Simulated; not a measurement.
**Trial structures of NaAsF6**

NaAsF6 was placed in 6 structures, taken from a database of computed structures, borrowed from other compounds or built from prototypes, and relaxed with PBEsol and then r2SCAN+rVV10, symmetry kept. Energies are static, from a final single point; gaps are the least over its mesh and special points. Computed values for non-magnetic cells; some structures come from databases, others from prototypes and may be hypothetical.

```json
{"start": "database cell R-3 (8 atoms)", "ends in": "R-3", "volume (Å³/atom)": "12.73", "energy, r2SCAN+rVV10 (meV/atom)": "0", "gap, r2SCAN+rVV10 (eV)": "6.65", "shaken (PBEsol)": "returns (8 atoms)"}
{"start": "LaAlH6 type (No. 166)", "ends in": "R-3m", "volume (Å³/atom)": "11.92", "energy, r2SCAN+rVV10 (meV/atom)": "33", "gap, r2SCAN+rVV10 (eV)": "6.01", "shaken (PBEsol)": "falls 36 meV"}
{"start": "TiCuF6 type (No. 2)", "ends in": "R-3", "volume (Å³/atom)": "12.72", "energy, r2SCAN+rVV10 (meV/atom)": "0", "gap, r2SCAN+rVV10 (eV)": "6.65", "shaken (PBEsol)": "returns (8 atoms)"}
{"start": "database cell Fm-3m (8 atoms)", "ends in": "Fm-3m", "volume (Å³/atom)": "15.73", "energy, r2SCAN+rVV10 (meV/atom)": "23", "gap, r2SCAN+rVV10 (eV)": "6.54", "shaken (PBEsol)": "falls 5 meV"}
{"start": "TiAlNi6 type (No. 123)", "ends in": "P4/mmm", "volume (Å³/atom)": "10.73", "energy, r2SCAN+rVV10 (meV/atom)": "1323", "gap, r2SCAN+rVV10 (eV)": "metal", "shaken (PBEsol)": "falls 866 meV"}
{"start": "BaTiF6 type (No. 166)", "ends in": "R-3m", "volume (Å³/atom)": "11.92", "energy, r2SCAN+rVV10 (meV/atom)": "33", "gap, r2SCAN+rVV10 (eV)": "6.01", "shaken (PBEsol)": "falls 36 meV"}
```
Energies count from the lowest cell; the last column tells what a randomly displaced small cell does when relaxed without symmetry, which tests only the distortions that fit it.

Of the symmetric cells the lowest is the one started from database cell R-3 (8 atoms), which ends in R-3 (No. 148), 23 meV an atom below the next (database cell Fm-3m (8 atoms)). With PBEsol some shaken cells land within 15 meV an atom of the lowest symmetric one. Other structures, not tried here, could lie lower.

The start from TiCuF6 type (No. 2) relaxes into the same structure as database cell R-3 (8 atoms). The start from BaTiF6 type (No. 166) relaxes into the same structure as LaAlH6 type (No. 166). The falls are PBEsol's, in meV an atom on the shaken cell's own mesh; a cell that falls isn't a minimum, and its place in the table may change once it distorts.

The cells in order of energy (the first three):
- database cell R-3 (8 atoms): R-3, 12.73 Å³ an atom. Na has 6 F at 2.27 Å; As has 6 F at 1.74 Å; F has 1 As at 1.74 Å and 1 Na at 2.27 Å.
- database cell Fm-3m (8 atoms): Fm-3m, 15.73 Å³ an atom. Na has 6 F at 2.24 Å; As has 6 F at 1.73 Å; F has 1 As at 1.73 Å and 1 Na at 2.24 Å.
- LaAlH6 type (No. 166): R-3m, 11.92 Å³ an atom. Na is surrounded by 12 F at 2.66–2.69 Å; As is surrounded by 6 F at 1.74 Å; F is surrounded by 1 As at 1.74 Å and 2 Na at 2.66–2.69 Å.

The lowest symmetric cell:
```xyz
8
Lattice="2.4995 1.4431 4.7052 -2.4995 1.4431 4.7052 0.0000 -2.8862 4.7052" Properties=species:S:1:pos:R:3 pbc="T T T"
Na    0.0000    0.0000    7.0578
As    0.0000    0.0000    0.0000
F     0.7353   -1.6750    5.7118
F     1.0829    1.4743    5.7118
F    -1.8183    0.2007    5.7118
F    -0.7353    1.6750    8.4037
F    -1.0829   -1.4743    8.4037
F     1.8183   -0.2007    8.4037
```

Spin-orbit coupling is left out.

Wall time of the runs with 8 atoms in the input: r2SCAN+rVV10 single point (6 runs), 4.7 to 49 s each; r2SCAN+rVV10 relaxation (6 runs), 31 s to 2.6 min each; PBEsol relaxation (12 runs), 5.2 s to 8.5 min each. They ran on 4 threads of various AMD EPYC, Arm Neoverse and Intel Xeon processors. Launch command: `dft run input.yaml --threads 4 --pin off --max-ram 4608MiB --backend cpu --events-out ev --progress --plain --runs-dir out`. The times give a sense of scale, and aren't a controlled comparison. The hosts were shared, so the times are rough. The program was a development build.
